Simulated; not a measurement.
# TiGe2 (Fddd), a film clamped to a substrate

Computed with DFT PBEsol, scalar-relativistic, plane waves, PAW. The runs took a 420 eV cutoff, a Γ-centred 12×12×12 mesh and Gaussian smearing (0.15 eV). No spin polarisation. Energies are free energies at this smearing, counted from the undisturbed cell; pressure is positive in compression.

Zero of the scan (relaxed at this level; it needn't be the usual structure):

```
Ti Ge
1.0
     0.00000    4.36626    4.26296
     2.49620    0.00000    4.26296
     2.49620    4.36626    0.00000
Ti Ge
2 4
Cartesian
  0.0000 0.0000 0.0000
  1.2481 2.1831 2.1315
  2.4962 4.3663 5.6981
  2.4962 4.3663 2.8278
  3.7443 6.5494 4.9593
  3.7443 6.5494 7.8296
```

The cell (6 atoms, V0 = 92.92 Å³) is strained by p along both x and y and by q along z, fractional coordinates fixed. τp = (1/V0) ∂E/∂p = (σxx + σyy)(1 + p)(1 + q) and τq = (1/V0) ∂E/∂q = σzz(1 + p)², with tension positive.

```csv
p,q,ΔE (meV/atom),τp (GPa),τq (GPa)
0.000,0.000,0.00,-0.06,0.01
-0.050,0.000,107.80,-48.20,-4.25
0.050,0.000,77.21,29.33,2.87
0.000,-0.050,37.07,-3.69,-16.66
0.000,0.050,26.68,3.10,10.14
```

Get the second derivatives of the energy density.

Central differences give A = ∂τp/∂p = 775 GPa (C11 + C22 + 2 C12), C = ∂τq/∂q = 268 GPa (C33) and the cross term B = ∂τq/∂p = 71 GPa (C13 + C23); ∂τp/∂q = 68 GPa must equal B, and any difference shows higher-order terms. Steps this large leave an error of some per cent of A or C in all of these, which can swamp a small B. The ions are clamped.

A film of this crystal grows with z along the normal on a substrate that imposes p. How does its thickness respond, and what does the misfit cost?

Count p and q from the stress-free cell. A free surface needs τq = 0, so q = −(B/C) p = -0.27 p. The energy density left is (A − B²/C) p²/2 = M p², with the biaxial modulus M = 378 GPa; a misfit of 1 % costs 3.66 meV/atom, against 3.75 meV/atom if the thickness were held.

At p = -0.050 the energies along q are 166.5 (q = -0.050), 107.8 (q = 0.000), 114.8 (q = 0.050) meV/atom.

Does the linear rule hold at this misfit?

A parabola through the lowest point and its neighbours has its minimum at q = 0.020, 102.7 meV/atom. With the stress left in the starting cell, τp0 and τq0, linear elasticity gives q = −(τq0 + Bp)/C = 0.013 and E = V0(τp0 p + τq0 q + Ap²/2 + Bpq + Cq²/2)/N = 91.7 meV/atom. The energies differ by more than a tenth, so the quadratic law fails here: the gap holds the anharmonic part, with some error from the wide steps. Cubic terms also shift the vertex of so wide a parabola.

Forces appear on the atoms along this scan, and letting them relax would lower the energy and soften the response. In a metal these slopes depend on the k mesh and the smearing.

The film resists biaxial strain strongly but passes little of it on to its thickness. The small cross term is what directional bonding would give: Ti d–Ge p covalency resists changes in bond angle as well as in length, so stretching the plane pulls the normal in only weakly. The normal itself runs along the Ti–Ge–Ge rows, within the pseudo-hexagonal layers rather than across their stacking.

The misfit cost is therefore the firmer result. The cross term enters it only through B²/C, a small correction to A, whereas the thickness response is proportional to B and inherits its full relative error.

Compression costs more than equal tension along both strain paths, as expected when short-range overlap repulsion steepens faster than bonding weakens. The harmonic law thus underestimates the cost at p = -0.050, and would probably overestimate it for a similar tensile misfit. Because x and y are inequivalent but strained together, M is an in-plane average and doesn't give the separate stresses that would set the film's anisotropic bending of a substrate.

Run times: 9 of the runs behind this (PBEsol single point; inputs of 6 atoms) took 24 to 80 s of wall time each (median 31 s), on 1 to 2 threads of Arm Neoverse V1 or Arm Neoverse V2. Launch command of the longest: `dft run input.yaml --threads 1 --pin off --max-ram 2560MiB --backend cpu --events-out ev --progress --plain --runs-dir out`. The hosts were shared, so the times are rough. The program was a development build.
